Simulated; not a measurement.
Crystal: CuPd (Skaergaardite).

```
Pd Cu
1.0
     2.98800    0.00000    0.00000
     0.00000    2.98800    0.00000
     0.00000    0.00000    2.98800
Pd Cu
1 1
Direct
  0.50000 0.50000 0.50000
  0.00000 0.00000 0.00000
```

Base run:

| Property | Result |
| --- | --- |
| Program | unnamed code |
| Functional | r2SCAN |
| Potentials or basis | all-electron LAPW, scalar-relativistic |
| Cutoff | 296 eV |
| Density cutoff | 1185 eV |
| Basis error allowed | 0.001 eV/atom |
| k mesh | 9 × 9 × 9 |
| Occupations | methfessel-paxton, width 0.1 eV |
| Spin | no spin polarisation |

Its results: band gap on the k mesh none (metal or under the smearing width); pressure -1.3 GPa.

Problem. The run is repeated on the same cell with these changes: functional from r2SCAN to PBEsol; occupations from methfessel-paxton, width 0.1 eV to gaussian, width 0.05 eV. What comes out?

Solution. Band gap on the k mesh none (metal or under the smearing width); pressure -4.6 GPa.

Not every run made on this cell is shown here.

Timing: of two timed runs behind this (inputs of 2 atoms), the shorter needed 14 s of wall time and the longer 16 s, on one thread of Intel Xeon at 2.7 GHz. For example: PBEsol single point, 14 s. The hosts were shared, and the program was a development build.
